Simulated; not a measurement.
# CsCdF3: properties at the relaxed cell

The task here is to estimate one member of a computed series from the others.

Program: an electronic-structure code. Level of theory: DFT PBE, scalar-relativistic, plane waves, PAW. These are calculated values, not measurements.

1 further run of the same task is left out (set aside as unsound or not needed).

### The structure to begin with

Symmetry: Pm-3m, No. 221, cubic system. The conventional cell has a = 4.553 Å, b = 4.553 Å, c = 4.553 Å, α = 90.00°, β = 90.00°, γ = 90.00°. Around Cs (site symmetry m-3m) lie 12 F at 3.22 Å. Cd (site symmetry m-3m) has 6 F at 2.28 Å as nearest neighbours. F (site symmetry 4/mmm) has 2 Cd at 2.28 Å and 4 Cs at 3.22 Å as nearest neighbours.

As a file:

```cif
data_structure
_symmetry_space_group_name_H-M 'Pm-3m'
_symmetry_Int_Tables_number 221
_cell_length_a 4.5532
_cell_length_b 4.5532
_cell_length_c 4.5532
_cell_angle_alpha 90.000
_cell_angle_beta 90.000
_cell_angle_gamma 90.000
_cell_volume 94.39
loop_
_atom_site_label
_atom_site_type_symbol
_atom_site_symmetry_multiplicity
_atom_site_Wyckoff_symbol
_atom_site_fract_x
_atom_site_fract_y
_atom_site_fract_z
_atom_site_occupancy
Cs1 Cs 1 a 0.00000 0.00000 0.00000 1
Cd1 Cd 1 b 0.50000 0.50000 0.50000 1
F1 F 3 c 0.00000 0.50000 0.50000 1
```

It goes back to an entry of the Materials Project.

It is the result of an earlier relaxation at this level (volume 18.88 Å³/atom; gap on the mesh: 3.28 eV).

The first run:

The input, input.yaml:

```yaml
crystal:
  lattice:
    - [4.553159745, 0.0, 0.0]
    - [0.0, 4.553159745, 0.0]
    - [0.0, 0.0, 4.553159745]
  atoms:
    - { symbol: Cs, position: [0.0, 0.0, 0.0] }
    - { symbol: Cd, position: [0.5, 0.5, 0.5] }
    - { symbol: F, position: [0.0, 0.5, 0.5] }
    - { symbol: F, position: [0.5, 0.0, 0.5] }
    - { symbol: F, position: [0.5, 0.5, 0.0] }
basis:
  ecutwfc: 420
kpoints:
  mp_grid: { grid: [6, 6, 6] }
hamiltonian:
  xc: pbesol
scf:
  occupations: { method: gaussian, width: 0.02 }
output:
  forces: true
  stress: true
  eigenvalues: true
relax:
  adjacent_minimum: "off"
  f_tol: 0.005
  max_steps: 50
  cell: { stress_tol: 0.05 }
```

On the command line:

```console
dft run input.yaml --threads 2 --pin off --max-ram 5120MiB --backend cpu --events-out ev --progress --plain --runs-dir out
```

Among the steps run: Relaxing with PBEsol; The cell under PBE+D3(BJ); The cell under LDA.

One of the session's tables, all rows but one given; the rest of the session is left out.

It belongs to the step «One structure, several functionals». 

| functional | a (Å) | b (Å) | c (Å) | volume (Å³/atom) | gap on the mesh (eV) |
| --- | --- | --- | --- | --- | --- |
| PBE | 4.553 | 4.553 | 4.553 | 18.88 | 3.28 |
| PBEsol | 4.462 | 4.462 | 4.462 | 17.77 | 3.23 |
| PBE+D3(BJ) | ? | ? | ? | ? | ? |
| LDA | 4.380 | 4.380 | 4.380 | 16.80 | 3.21 |

**Question.** Estimate the row for PBE+D3(BJ).

As computed: a (Å): 4.521; b (Å): 4.521; c (Å): 4.521; volume (Å³/atom): 18.48; gap on the mesh (eV): 3.33. In the column «a (Å)» it lies between PBEsol (4.462) and PBE (4.553).

Wall-clock times with 5 atoms in the input, where recorded: PBE+D3(BJ) cell relaxation, 9.7 s; PBEsol cell relaxation, 10 s; PBE cell relaxation, 10 s; LDA cell relaxation, 11 s. They ran on 2 threads of Arm Neoverse V1. The times give a sense of scale, and aren't a controlled comparison. The hosts were shared with other jobs. The program was a development build.
